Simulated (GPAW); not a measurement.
Cr: band structure with LDA

Cr:

```
Cr
1.0
     2.71400    0.00000    0.00000
    -1.35700    2.35039    0.00000
     0.00000    0.00000    4.41000
Cr
2
Direct
  0.66667 0.33333 0.75000
  0.33333 0.66667 0.25000
```

This isn't the form of Cr at room conditions, which is bcc.

```
Program             : GPAW 26.7.0
Task                : band structure
Functional          : LDA
Potentials or basis : the program's PAW data sets (release 1.2.1) made for this functional
Cutoff              : 600 eV
Basis               : pw
k mesh              : 9 × 9 × 5
Occupations         : fermi-dirac, width 0.05 eV
Spin                : collinear spin, ferromagnetic start
Starting moments    : [3.0, 3.0] μB
Maxiter             : 150
Band path           : GMKGALHA,LM,KH
Band points         : 80
```

| Item | Value |
| --- | --- |
| Pressure | -39.5 GPa |
| Band gap along the path | none (metal or under the smearing width) |
| Net moment | 0.97 μB per cell |
| Site moments | Cr +0.42 μB |

Stress tensor (GPa, compression positive):
```
-41.69   0.00   0.00
  0.00 -41.69   0.00
  0.00   0.00 -35.23
```

Levels at the corners of the path, in eV from the Fermi level:
Spin up:
| point | band 2 | band 3 | band 4 | band 5 | band 6 | band 7 | band 8 | band 9 | band 10 | band 11 |
| --- | --- | --- | --- | --- | --- | --- | --- | --- | --- | --- |
| Γ | -3.38 | -0.49 | -0.49 | -0.48 | -0.13 | -0.13 | 0.32 | 0.32 | 0.63 | 1.56 |
| M | -2.96 | -2.66 | -0.95 | -0.63 | -0.51 | -0.08 | 1.72 | 1.82 | 1.88 | 3.10 |
| K | -2.10 | -2.10 | -1.93 | -0.85 | -0.85 | 0.16 | 1.45 | 1.45 | 1.55 | 5.47 |
| Γ | -3.38 | -0.49 | -0.49 | -0.48 | -0.13 | -0.13 | 0.32 | 0.32 | 0.63 | 1.56 |
| A | -4.98 | -0.96 | -0.96 | -0.55 | -0.55 | -0.55 | -0.55 | 1.21 | 1.21 | 1.21 |
| L | -3.25 | -1.83 | -1.83 | 0.43 | 0.43 | 0.90 | 0.90 | 1.82 | 1.82 | 2.72 |
| H | -1.95 | -1.94 | -1.94 | -1.08 | -1.08 | 0.28 | 0.28 | 1.65 | 1.65 | 6.29 |
| A | -4.98 | -0.96 | -0.96 | -0.55 | -0.55 | -0.55 | -0.55 | 1.21 | 1.21 | 1.21 |
| L | -3.25 | -1.83 | -1.83 | 0.43 | 0.43 | 0.90 | 0.90 | 1.82 | 1.82 | 2.72 |
| M | -2.96 | -2.66 | -0.95 | -0.63 | -0.51 | -0.08 | 1.72 | 1.82 | 1.88 | 3.10 |
| K | -2.10 | -2.10 | -1.93 | -0.85 | -0.85 | 0.16 | 1.45 | 1.45 | 1.55 | 5.47 |
| H | -1.95 | -1.94 | -1.94 | -1.08 | -1.08 | 0.28 | 0.28 | 1.65 | 1.65 | 6.29 |
Spin down:
```tsv
point	band 4	band 5	band 6	band 7	band 8	band 9
Γ	-0.12	-0.12	0.26	0.26	0.72	0.72
M	-0.72	-0.25	-0.16	0.26	2.13	2.25
K	-1.63	-0.49	-0.49	0.54	1.83	1.83
Γ	-0.12	-0.12	0.26	0.26	0.72	0.72
A	-0.65	-0.17	-0.17	-0.17	-0.17	1.62
L	-1.50	0.82	0.82	1.18	1.18	2.23
H	-1.62	-0.77	-0.77	0.67	0.67	2.03
A	-0.65	-0.17	-0.17	-0.17	-0.17	1.62
L	-1.50	0.82	0.82	1.18	1.18	2.23
M	-0.72	-0.25	-0.16	0.26	2.13	2.25
K	-1.63	-0.49	-0.49	0.54	1.83	1.83
H	-1.62	-0.77	-0.77	0.67	0.67	2.03
```

It took 75 s on 1 thread of Intel(R) Xeon(R) Platinum 8259CL CPU @ 2.50GHz (Skylake/Cascade Lake) (shared host), peak memory 0.26 GiB.

Caveat: the pressure on the cell as given is tens of GPa.
